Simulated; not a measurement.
39K NMR of the central transition in KAlH4

Cell: a computed structure from the Materials Project (it need not be an observed phase), ions relaxed with PBE at fixed cell.

Space group Pnma (No. 62); a = 8.7681, b = 5.7201, c = 7.2713 Å.

| site | Wyckoff | site symmetry | x | y | z |
| --- | --- | --- | --- | --- | --- |
| K | 4c | .m. | 0.8242 | 0.7500 | 0.8352 |
| Al | 4c | .m. | 0.5703 | 0.2500 | 0.8206 |
| H9 | 8d | 1 | 0.9201 | 0.9799 | 0.1876 |
| H17 | 4c | .m. | 0.7178 | 0.2500 | 0.9570 |
| H21 | 4c | .m. | 0.0900 | 0.7500 | 0.4333 |

One atom of each set is listed.

Level of theory: DFT, PBE, plane waves and PAW, scalar-relativistic, 420 eV cutoff, Γ-centred 3×5×4 k-points, Fermi–Dirac smearing 0.02 eV.

39K has I = 3/2 and Q = 60.30 mb (Pyykkö 2018); at 18.8 T its Larmor frequency is ν₀ = 37.4 MHz. Only the quadrupole interaction is simulated: positions count from each site's isotropic chemical shift, and J coupling is left out, as are shift anisotropy and dipolar coupling, which fast spinning averages.

Simulated pattern of one K site (fast magic-angle spinning, Gaussian broadening 0.05 kHz):

offset (kHz), height and a bar:
```
   -1.423          0 
   -1.385          0 
   -1.347          4 #
   -1.309          8 ##
   -1.270          8 ###
   -1.232          9 ###
   -1.194          9 ###
   -1.156         13 ####
   -1.118         21 ######
   -1.080         24 #######
   -1.042         25 ########
   -1.004         27 ########
   -0.966         28 ########
   -0.928         30 #########
   -0.889         32 #########
   -0.851         34 ##########
   -0.813         38 ###########
   -0.775         48 ##############
   -0.737         86 ##########################
   -0.699        100 ##############################
   -0.661         81 ########################
   -0.623         73 ######################
   -0.585         72 ######################
   -0.547         76 #######################
   -0.508         88 ##########################
   -0.470         88 ##########################
   -0.432         71 #####################
   -0.394         60 ##################
   -0.356         54 ################
   -0.318         50 ###############
   -0.280         47 ##############
   -0.242         44 #############
   -0.204         41 ############
   -0.166         39 ############
   -0.127         37 ###########
   -0.089         36 ###########
   -0.051         30 #########
   -0.013         12 ###
    0.025          1 
    0.063          0
```

Problem. Which |C_Q| and η does the pattern imply?

Solution. The pattern spans 1.32 kHz before broadening and its centre of gravity is at -0.574 kHz, which fixes P_Q; the places of the horns and steps fix η. That gives P_Q = 0.927 MHz, |C_Q| = 0.869 MHz and η = 0.64. The sign of C_Q can't be read from the pattern.

Time and hardware: a run of the calculation behind this (24 atoms in its input) took 10 s on 4 threads of Intel Xeon Platinum 8488C (Sapphire Rapids), with a peak memory of 1 GiB. The command was `dft run input.yaml --threads 4 --pin off --max-ram 10240MiB --backend cpu --events-out ev --progress --plain --runs-dir out`. The host was shared, so the time is rough. The program was a development build.
